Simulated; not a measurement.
Choice of functional: TaRu

```yaml
crystal:
  lattice:
    - [3.05300, 0.00000, 0.00000]
    - [0.00000, 3.05300, 0.00000]
    - [0.00000, 0.00000, 3.38900]
  atoms:
    - { symbol: Ta, position: [0.50000, 0.50000, 0.50000] }
    - { symbol: Ru, position: [0.00000, 0.00000, 0.00000] }
```

Atom numbers follow the list: Ta1, Ru2.

Conventional cell: a = 3.053 Å, b = 3.053 Å, c = 3.389 Å, α = 90.00°, β = 90.00°, γ = 90.00°. Ta (atom 1) has 8 Ru at 2.74 Å and 4 Ta at 3.05 Å as nearest neighbours. Ru (atom 2) is surrounded by 8 Ta at 2.74 Å and 4 Ru at 3.05 Å.

The cell is COD entry 1523017, as deposited and not checked against the literature; nothing was relaxed.

Spin polarisation is left out, and whether a magnetic state lies lower isn't shown here.

No spin–orbit coupling, which matters for the heavy atoms here.

One fixed cell is solved with several functionals by all-electron LAPW, scalar-relativistically. A positive pressure means that the functional wants a larger cell.

The runs use a Γ-centred 11×11×10 k mesh, Fermi–Dirac smearing of 0.05 eV, basis error target 0.5 meV/atom, no spin polarisation.

| setting | P (GPa) | lowest level at Γ above −25 eV, from the valence-band top or, without a gap, the Fermi level (eV) |
| --- | --- | --- |
| PBE | 3.44 | -20.22 |
| LDA | ? | -20.20 |
| PBEsol | -4.90 | -20.17 |
| r²SCAN | -0.94 | ? |

(1) Give the missing entry: row "LDA", column "P (GPa)".

(2) What belongs in the row "r²SCAN", column "lowest level at Γ above −25 eV, from the valence-band top or, without a gap, the Fermi level (eV)"?

Results:

(1) -10.31.

(2) -20.73.

Timing: 4 timed runs behind this (inputs of 2 atoms) needed 75 s to 1.7 min of wall time each, on one thread of AMD EPYC 7R43 (Zen 3) or Arm Neoverse V1. Launch command: `dft run input.yaml --threads 1 --pin off --max-ram 2048MiB --backend cpu --events-out ev --progress --plain --runs-dir out`. The hosts were shared with other jobs. The program was a development build.
